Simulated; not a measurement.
**MnPt: the effect of functional**

The system is MnPt.

```
CELL_PARAMETERS angstrom
2.86724 0.00000 0.00000
0.00000 2.86724 0.00000
0.00000 0.00000 3.70816
ATOMIC_POSITIONS crystal
Pt 0.50000 0.50000 0.50000
Mn 0.00000 0.00000 0.00000
```

The cell isn't the ideal one: volume scaled by 1.04.

Alike in all runs:

```yaml
Program: an electronic-structure code
Task: single point
Potentials_or_basis: all-electron LAPW, scalar-relativistic
Cutoff: 258 eV (chosen from the basis error)
Basis_error_allowed: 0.001 eV/atom
k_mesh: 9 × 9 × 7
Occupations: fermi-dirac, width 0.05 eV
Spin: collinear spin, ferromagnetic start
Starting_moments: "[0.0, 4.0] μB"
```

```csv
functional,pressure (GPa),moment (μB)
LDA,?,?
PBEsol,-9.6,4.26
r2SCAN,-2.8,4.43
```

Problem. What does the run with functional LDA give?

Solution. Pressure -16.1 GPa; moment 4.15 μB.

Wall times with 2 atoms in the input: LDA single point, 28 s; PBEsol single point, 36 s; r2SCAN single point, 56 s. They ran on 2 threads of Arm Neoverse V1. This isn't a like-for-like benchmark. The hosts were shared, so the times are rough. The program was a development build.
